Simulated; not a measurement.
## What DFT gives for Rb2HgO2

```yaml
crystal:
  lattice:
    - [0.00000, 4.11562, 0.00000]
    - [4.11562, 0.00000, 0.00000]
    - [2.05781, 2.05781, -7.07029]
  atoms:
    - { symbol: O, position: [0.13800, 0.13800, 0.72400] }
    - { symbol: O, position: [0.86200, 0.86200, 0.27600] }
    - { symbol: Rb, position: [0.33800, 0.33800, 0.32400] }
    - { symbol: Rb, position: [0.66200, 0.66200, 0.67600] }
    - { symbol: Hg, position: [0.00000, 0.00000, 0.00000] }
```

The numbers come from plane-wave PAW DFT: r2SCAN, no spin polarisation, 500 eV, 7×7×7 Γ-centred k points, gaussian occupations (width 0.1201 eV). Nothing was relaxed.

Task: Is the cell too large or too small?

Result: The pressure is 0.9 GPa (compression positive), so with the atoms held at these fractions the cell would first expand. The principal stresses 0.6, 0.6, 1.7 GPa differ, so its shape would change too.

Task: What is the band gap?

Result: The gap is 2.54 eV, indirect (the least direct gap found is 2.66 eV). A semilocal functional usually gives too small a gap.

Task: Describe some of the short contacts.

Result: O–Hg at 1.95 Å: least valence density 1.03 e/Å³ and ELF 0.30 there. Rb–O at 2.83 Å: least valence density 0.11 e/Å³ and ELF 0.04 there, a closed-shell (ionic or weak) contact. These are pseudo-fields; inside the PAW spheres they differ from the all-electron ones.

Task: Which atom feels the largest force, and which way?

Result: The largest is on O1 (and as large on other atoms): 0.29 eV/Å, components (0.00, 0.00, 0.29). It makes 180° with the line to a nearest neighbour, Hg5 at 1.95 Å, pointing away from it.

Origin: a database entry at a rescaled volume. Caveats: no spin-orbit coupling, which can shift this gap by tenths of an eV.

Run time: the run behind this (5 atoms in its input) took 85 s (wall time) on one thread (processor not recorded). The program was a development build.
